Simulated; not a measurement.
# What is wrong with this input? (Ge$_{2}$Pt)

The input below was meant for crystalline Ge$_{2}$Pt, with PBE, plane waves and PAW.

```yaml
crystal:
  lattice:
    - [5.779, 0.0, 0.0]
    - [0.0, 6.197, 0.0]
    - [0.0, 0.0, 2.914]
  atoms:
    - { symbol: Ge, position: [0.17, 0.625, 0.0] }
    - { symbol: Ge, position: [0.83, 0.375, 0.0] }
    - { symbol: Ge, position: [0.33, 0.125, 0.5] }
    - { symbol: Ge, position: [0.67, 0.875, 0.5] }
    - { symbol: Pt, position: [0.0, 0.0, 0.0] }
    - { symbol: Pt, position: [0.5, 0.5, 0.5] }
basis:
  ecutwfc: 420
kpoints:
  mp_grid: { grid: [6, 6, 12] }
hamiltonian:
  xc: pbe
scf:
  occupations: { method: gaussian, width: 0.1 }
  n_extra_bands: 0
output:
  forces: true
  stress: true
  eigenvalues: true
```

Command:

```bash
dft run input.yaml --threads 1 --pin off --max-ram 2560MiB --backend cpu --events-out ev --progress --plain --runs-dir out
```

Output, shortened:

```text
Error: inconsistent input (scf.n_extra_bands, scf.occupations.method): n_bands = 46 leaves no empty band above the 46 bands per channel that the deck's 92 electrons occupy, and the occupations search for the Fermi level (a smearing at a finite width, or tetrahedra): a level found among occupied bands alone can fill a metal as an insulator …
```

Question: What is the cause?
A. A Hubbard U on a shell that the atom lacks
B. No empty bands beside a smearing
C. A cutoff meant in rydberg typed as eV
D. No spin polarisation on a magnet
E. A charge on a gapped cell under fixed occupations

Answer: B. A smearing spreads electrons over states above the Fermi level, and these must be among the bands solved. The cure is more bands.

Fix:

```diff
 scf:
-  n_extra_bands: 0
```

Result of the mended run: a pressure of 6.47 GPa, a largest force of 0.350 eV/Å, no gap.

The mended run took 37 s on 1 thread of Intel(R) Xeon(R) Processor @ 2.70GHz, with other jobs on the host, peak memory 0.69 GiB.